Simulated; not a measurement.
# Is this MnRh result the lowest state?

The cell (2 atoms) is MnRh as an experimental structure (space group Pm-3m). Source: COD entry 1539007, which need not be the ambient phase.

Theory: DFT, PBE, PAW, plane waves, scalar-relativistic (development build ahead of 0.2.0).

```yaml
crystal:
  lattice:
    - [3.051, 0.0, 0.0]
    - [0.0, 3.051, 0.0]
    - [0.0, 0.0, 3.051]
  atoms:
    - { symbol: Rh, position: [0.5, 0.5, 0.5], spin: 0.2 }
    - { symbol: Mn, position: [0.0, 0.0, 0.0], spin: 0.9 }
  symmetry: { detect: false, time_reversal: true }
magnetization:
  spin_polarized: true
hamiltonian:
  xc: pbe
  pseudopotentials: { kind: paw }
basis:
  ecutwfc: 420
kpoints:
  mp_grid: { grid: [8, 8, 8] }
scf:
  occupations: { method: fermi_dirac, width: 0.1 }
  lower_state_search: "off"
output:
  forces: true
  stress: true
```

Launched as:
```sh
dft run input.yaml --threads 2 --pin off --max-ram 5120MiB --backend cpu --events-out ev --progress --plain --runs-dir out
```

Time: 28 s on 2 threads of Intel(R) Xeon(R) Platinum 8488C (Sapphire Rapids), with other jobs on the host, peak memory 0.6 GiB.

The end of the output:

```
SCF converged after 16 iterations
Magnetization: 4.1451 μB (18.0726 up, 13.9274 down)
Absolute magnetization: 4.2134 μB (∫|ρ↑−ρ↓|, with the PAW one-centre terms)
Spin contamination: 0.1163 ħ² per cell (⟨S²⟩ above its minimum at these occupations)
Per-site moments (μB) at R_I (Å): [(0.5566, 1.0899), (3.4985, 1.0899)]
Free energy (F): -10302.069346 eV
Harris-Foulkes:  -10302.069346 eV  (|F-HF|=6.44e-10)
Internal energy: -10302.013217 eV  (E = F + TS)
E sigma→0 (E₀):  -10302.041281 eV
Entropy (-TS):   -0.056129 eV (-28.064 meV/atom)
Fermi energy:    18.216698 eV
--- Forces (eV/Å), atoms counted from 1 ---
  atom   1  Rh     0.00000008     0.00000007    -0.00000002
  atom   2  Mn     0.00000011     0.00000012     0.00000002
--- Stress (GPa, compression-positive) ---
       -2.777529       0.000000       0.000000
        0.000000      -2.777529       0.000000
        0.000000       0.000000      -2.777529
  P = ⅓ Tr σ = -2.7775 GPa (-27.775 kbar)
```

Site moments are taken inside atomic spheres and don't add up to the total.

**Question.** Would you trust this as the ground state? If a lower solution is known, describe it.

**Answer.** No lower state turned up: it is the lowest of 2 states reached by 11 converged runs, and the next lies 614 meV/atom higher (non-magnetic (no spin polarisation), no gap on the k-mesh). That doesn't prove a ground state. Only collinear orders within this cell were tried; the true ground state may need a larger cell.
